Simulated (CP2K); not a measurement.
# AlP (F-43m) in CP2K: notebook, part 2 of 3

CP2K 2026.2.

## (4) Band structure, PBE

Input file alp_bands.inp:

```
&GLOBAL
  PROJECT alp_bands
  RUN_TYPE ENERGY_FORCE
  PRINT_LEVEL LOW
&END GLOBAL
&FORCE_EVAL
  METHOD QS
  STRESS_TENSOR ANALYTICAL
  &DFT
    BASIS_SET_FILE_NAME BASIS_MOLOPT_UZH
    POTENTIAL_FILE_NAME POTENTIAL_UZH
    &MGRID
      CUTOFF 450
      REL_CUTOFF 60
      NGRIDS 5
    &END MGRID
    &QS
      METHOD GPW
      EPS_DEFAULT 1.0E-9
    &END QS
    &KPOINTS
      SCHEME MONKHORST-PACK 8 8 8
      GAMMA_CENTERED T
      SYMMETRY T
      SYMMETRY_BACKEND SPGLIB
    &END KPOINTS
    &SCF
      SCF_GUESS ATOMIC
      EPS_SCF 1.0E-6
      MAX_SCF 100
      ADDED_MOS 10
      CHOLESKY OFF
      EPS_EIGVAL 1.0E-7
      &DIAGONALIZATION ON
        ALGORITHM STANDARD
      &END DIAGONALIZATION
      &MIXING ON
        METHOD BROYDEN_MIXING
        ALPHA 0.4
        BETA 1.5
        NBUFFER 8
      &END MIXING
      &SMEAR ON
        METHOD FERMI_DIRAC
        ELECTRONIC_TEMPERATURE [K] 580.226
      &END SMEAR
    &END SCF
    &XC
      &XC_FUNCTIONAL
        &GGA_X_PBE
        &END GGA_X_PBE
        &GGA_C_PBE
        &END GGA_C_PBE
      &END XC_FUNCTIONAL
    &END XC
    &PRINT
      &KPOINTS ON
      &END KPOINTS
      &MULLIKEN ON
      &END MULLIKEN
      &MO ON
        ENERGIES T
        OCCUPATION_NUMBERS T
        &EACH
          QS_SCF 0
        &END EACH
        ADD_LAST NUMERIC
      &END MO
      &BAND_STRUCTURE
        FILE_NAME bands.bs
        ADDED_MOS 4
        &KPOINT_SET
          UNITS B_VECTOR
          NPOINTS 6
          SPECIAL_POINT GAMMA 0.00000000 0.00000000 0.00000000
          SPECIAL_POINT X 0.50000000 0.00000000 0.50000000
          SPECIAL_POINT W 0.50000000 0.25000000 0.75000000
          SPECIAL_POINT K 0.37500000 0.37500000 0.75000000
          SPECIAL_POINT GAMMA 0.00000000 0.00000000 0.00000000
          SPECIAL_POINT L 0.50000000 0.50000000 0.50000000
          SPECIAL_POINT U 0.62500000 0.25000000 0.62500000
          SPECIAL_POINT W 0.50000000 0.25000000 0.75000000
          SPECIAL_POINT L 0.50000000 0.50000000 0.50000000
          SPECIAL_POINT K 0.37500000 0.37500000 0.75000000
        &END KPOINT_SET
        &KPOINT_SET
          UNITS B_VECTOR
          NPOINTS 6
          SPECIAL_POINT U 0.62500000 0.25000000 0.62500000
          SPECIAL_POINT X 0.50000000 0.00000000 0.50000000
        &END KPOINT_SET
      &END BAND_STRUCTURE
    &END PRINT
  &END DFT
  &SUBSYS
    &CELL
      A 3.8544390642 0.0000000000 0.0000000000
      B 1.9272195321 3.3380421470 0.0000000000
      C 1.9272195321 1.1126807157 3.1471363174
      PERIODIC XYZ
    &END CELL
    &COORD
      SCALED
      P   0.7500000000 0.7500000000 0.7500000000
      Al  0.0000000000 0.0000000000 0.0000000000
    &END COORD
    &KIND P
      BASIS_SET TZV2P-MOLOPT-PBE-GTH-q5
      POTENTIAL GTH-PBE-q5
    &END KIND
    &KIND Al
      BASIS_SET TZV2P-MOLOPT-PBE-GTH-q3
      POTENTIAL GTH-PBE-q3
    &END KIND
    &PRINT
      &ATOMIC_COORDINATES ON
      &END ATOMIC_COORDINATES
      &CELL ON
      &END CELL
      &SYMMETRY ON
      &END SYMMETRY
    &END PRINT
  &END SUBSYS
  &PRINT
    &FORCES ON
    &END FORCES
    &STRESS_TENSOR ON
    &END STRESS_TENSOR
  &END PRINT
&END FORCE_EVAL
```

Potentials or basis: POTENTIAL_UZH P GTH-PBE-q5, Al GTH-PBE-q3; TZV2P-MOLOPT-PBE-GTH basis.

Command:

```sh
$ OMP_NUM_THREADS=1 cp2k.psmp -i alp_bands.inp -o alp_bands.out
```

alp_bands.out:

```text

 CP2K| version string:                                       CP2K version 2026.2
 CP2K| Input file name                                             alp_bands.inp

 GLOBAL| Force Environment number                                              1
 GLOBAL| Basis set file name                                    BASIS_MOLOPT_UZH
 GLOBAL| Potential file name                                       POTENTIAL_UZH
 GLOBAL| MM Potential file name                                     MM_POTENTIAL
 GLOBAL| Coordinate file name                                      __STD_INPUT__
 GLOBAL| Method name                                                        CP2K
 GLOBAL| Project name                                                  alp_bands
 GLOBAL| Run type                                                   ENERGY_FORCE
 GLOBAL| FFT library                                                       FFTW3
[... 6 lines left out ...]
 GLOBAL| Total number of message passing processes                             1
 GLOBAL| Number of threads for this process                                    1
 GLOBAL| CPU model name                                                  UNKNOWN

 CELL| Volume [angstrom^3]:                                            40.491937
 CELL| Vector a [angstrom]:       3.854     0.000     0.000   |a| =     3.854439
 CELL| Vector b [angstrom]:       1.927     3.338     0.000   |b| =     3.854439
 CELL| Vector c [angstrom]:       1.927     1.113     3.147   |c| =     3.854439
 CELL| Angle (b,c), alpha [degree]:                                    60.000000
 CELL| Angle (a,c), beta  [degree]:                                    60.000000
 CELL| Angle (a,b), gamma [degree]:                                    60.000000
 CELL| Numerically orthorhombic:                                              NO
 CELL| Periodicity                                                           XYZ

 CELL_REF| Volume [angstrom^3]:                                        40.491937
 CELL_REF| Vector a [angstrom     3.854     0.000     0.000   |a| =     3.854439
 CELL_REF| Vector b [angstrom     1.927     3.338     0.000   |b| =     3.854439
 CELL_REF| Vector c [angstrom     1.927     1.113     3.147   |c| =     3.854439
 CELL_REF| Angle (b,c), alpha [degree]:                                60.000000
 CELL_REF| Angle (a,c), beta  [degree]:                                60.000000
 CELL_REF| Angle (a,b), gamma [degree]:                                60.000000
 CELL_REF| Numerically orthorhombic:                                          NO
 CELL_REF| Periodicity                                                       XYZ
[... 9 lines left out ...]
 TOTAL NUMBERS AND MAXIMUM NUMBERS

  Total number of            - Atomic kinds:                                   2
                             - Atoms:                                          2
                             - Shell sets:                                     2
                             - Shells:                                        18
                             - Primitive Cartesian functions:                  8
                             - Cartesian basis functions:                     68
                             - Spherical basis functions:                     58

  Maximum angular momentum of- Orbital basis functions:                        3
                             - Local part of the GTH pseudopotential:          0
                             - Non-local part of the GTH pseudopotential:      2

 MODULE QUICKSTEP: ATOMIC COORDINATES IN ANGSTROM

   Atom Kind Element         X             Y             Z       Z(eff)     Mass
      1    1 P    15      5.781659      3.338042      2.360352   5.0000  30.9738
      2    2 Al   13      0.000000      0.000000      0.000000   3.0000  26.9815

 Crystal Symmetry Information
       International Symbol:                                               F-43m
[... 99 lines left out ...]

  *** SCF run converged in    14 steps ***

  Electronic density on regular grids:         -8.0000000000       -0.0000000000
  Core density on regular grids:                7.9999999865       -0.0000000135
  Total charge density on r-space grids:       -0.0000000135
  Total charge density g-space grids:          -0.0000000135

  Overlap energy of the core charge distribution:               0.00000000001045
  Self energy of the core charge distribution:                -22.03780309675867
  Core Hamiltonian energy:                                      4.75296036513685
  Hartree energy:                                              11.08330305314968
  Exchange-correlation energy:                                 -2.50859935899274
  Electronic entropic energy:                                  -0.00000000009829
  Fermi energy:                                                 0.18206436115101

  Total energy:                                                -8.71013903755273
  Total energy (extrapolated to T->0):                         -8.71013903750358

 MO| EIGENVALUES AND OCCUPATION NUMBERS FOR K POINT 1
 MO|
 MO|  Index      Eigenvalue [a.u.]        Eigenvalue [eV]             Occupation
 MO|      1              -0.223835              -6.090852               2.000000
 MO|      2              -0.025726              -0.700039               2.000000
 MO|      3               0.127073               3.457821               2.000000
 MO|      4               0.127073               3.457824               2.000000
 MO|      5               0.261080               7.104347               0.000000
 MO|      6               0.339319               9.233333               0.000000
 MO|      7               0.339319               9.233351               0.000000
 MO|      8               0.470745              12.809619               0.000000
 MO|      9               0.528174              14.372357               0.000000
 MO|     10               0.528175              14.372360               0.000000
 MO|     11               0.600629              16.343944               0.000000
 MO|     12               0.722254              19.653518               0.000000
 MO|     13               0.722254              19.653525               0.000000
[... 259 lines left out ...]
 MO|      4               0.104231               2.836279               2.000000
 MO|      5               0.299990               8.163132               0.000000
 MO|      6               0.333420               9.072825               0.000000
 MO|      7               0.382116              10.397903               0.000000
 MO|      8               0.418803              11.396199               0.000000
 MO|      9               0.515773              14.034898               0.000000
 MO|     10               0.588228              16.006488               0.000000
 MO|     11               0.648018              17.633459               0.000000
 MO|     12               0.700193              19.053209               0.000000
 MO|     13               0.753611              20.506791               0.000000
 MO|     14               0.810136              22.044924               0.000000
 MO| Sum:                                                               8.000000
 MO| E(Fermi):            0.182064 a.u.          4.954223 eV
 MO| Band gap:            0.195758 a.u.          5.326853 eV

 [... the levels of further k-points ...]

 !-----------------------------------------------------------------------------!
                     Mulliken Population Analysis

 #  Atom  Element  Kind  Atomic population                           Net charge
       1     P        1          5.492922                             -0.492922
       2     Al       2          2.507078                              0.492922
 # Total charge                              8.000000                 -0.000000

 !-----------------------------------------------------------------------------!

 KPOINTS| Band Structure Calculation
 KPOINTS| Number of k-point sets                                               2
 KPOINTS| Number of added MOs/bands                                            4
 KPOINTS| Number of k-points in set    1                                      55
 KPOINTS| In units of b-vector [2pi/Bohr]
 KPOINTS| Special point     1       GAMMA     0.000000     0.000000     0.000000
 KPOINTS| Special point     2           X     0.500000     0.000000     0.500000
 KPOINTS| Special point     3           W     0.500000     0.250000     0.750000
 KPOINTS| Special point     4           K     0.375000     0.375000     0.750000
 KPOINTS| Special point     5       GAMMA     0.000000     0.000000     0.000000
 KPOINTS| Special point     6           L     0.500000     0.500000     0.500000
 KPOINTS| Special point     7           U     0.625000     0.250000     0.625000
 KPOINTS| Special point     8           W     0.500000     0.250000     0.750000
 KPOINTS| Special point     9           L     0.500000     0.500000     0.500000
 KPOINTS| Special point    10           K     0.375000     0.375000     0.750000
 KPOINTS| Number of k-points in set    2                                       7
 KPOINTS| In units of b-vector [2pi/Bohr]
 KPOINTS| Special point     1           U     0.625000     0.250000     0.625000
 KPOINTS| Special point     2           X     0.500000     0.000000     0.500000

 ENERGY| Total FORCE_EVAL ( QS ) energy [hartree]             -8.710139144645055

 FORCES| Atomic forces [hartree/bohr]
 FORCES|   Atom     x               y               z               |f|
 FORCES|      1  6.76979799E-10  5.93308074E-08  1.05798119E-07   1.21300639E-07
 FORCES|      2 -1.29467981E-09 -5.96874216E-08 -1.06050221E-07   1.21700098E-07
 FORCES| Sum    -6.17700009E-10 -3.56614172E-10 -2.52101646E-10
 FORCES| Total atomic force                                       7.56493363E-10

 STRESS| Analytical stress tensor [bar]
 STRESS|                        x                   y                   z
 STRESS|      x        2.49390766733E+04  -1.59575865859E-03   4.34585335995E-02
 STRESS|      y       -1.59575865859E-03   2.49384450992E+04  -8.34728991814E-01
 STRESS|      z        4.34585335995E-02  -8.34728991814E-01   2.49397039008E+04
 STRESS| 1/3 Trace                                             2.49390752244E+04
 STRESS| Determinant                                           1.55110441795E+13

 STRESS| Eigenvectors and eigenvalues of the analytical stress tensor [bar]
 STRESS|                        1                   2                   3
 STRESS| Eigenvalues   2.49380287649E+04   2.49390754795E+04   2.49401214289E+04
 STRESS|      x          -0.017145930362      0.999134850869      0.037888875035
 STRESS|      y           0.894723908959      0.032246523778     -0.445454025059
 STRESS|      z           0.446290425406     -0.026262358684      0.894502735998
```

Results:

```
Free energy             : -237.0149 eV
Pressure                : 2.5 GPa
Band gap on the k mesh  : 1.60 eV, indirect (least direct gap 3.33 eV)
Band gap along the path : 1.60 eV, indirect (least direct gap 3.33 eV)
Mulliken charges        : P -0.49; Al +0.49 e
```

Levels at the corners of the path, in eV from the valence-band top:
| point | band 2 | band 3 | band 4 | band 5 | band 6 | band 7 |
| --- | --- | --- | --- | --- | --- | --- |
| Γ | 0.00 | 0.00 | 0.00 | 3.33 | 4.59 | 4.59 |
| X | -5.33 | -2.12 | -2.12 | 1.60 | 2.55 | 11.14 |
| W | -4.94 | -3.19 | -2.83 | 4.41 | 6.00 | 6.47 |
| K | -5.05 | -3.44 | -1.74 | 2.49 | 5.26 | 8.58 |
| Γ | 0.00 | 0.00 | 0.00 | 3.33 | 4.59 | 4.59 |
| L | -5.56 | -0.77 | -0.77 | 2.82 | 4.97 | 4.97 |
| U | -5.05 | -3.44 | -1.74 | 2.49 | 5.26 | 8.58 |
| W | -4.94 | -3.19 | -2.83 | 4.41 | 6.00 | 6.47 |
| L | -5.56 | -0.77 | -0.77 | 2.82 | 4.97 | 4.97 |
| K | -5.05 | -3.44 | -1.74 | 2.49 | 5.26 | 8.58 |
| U | -5.05 | -3.44 | -1.74 | 2.49 | 5.26 | 8.58 |
| X | -5.33 | -2.12 | -2.12 | 1.60 | 2.55 | 11.14 |

Caveat: Mulliken charges move with the basis; the basis of atomic orbitals isn't converged, which shifts pressures, moduli and gaps.

(Part 2 of 3 ends here.)
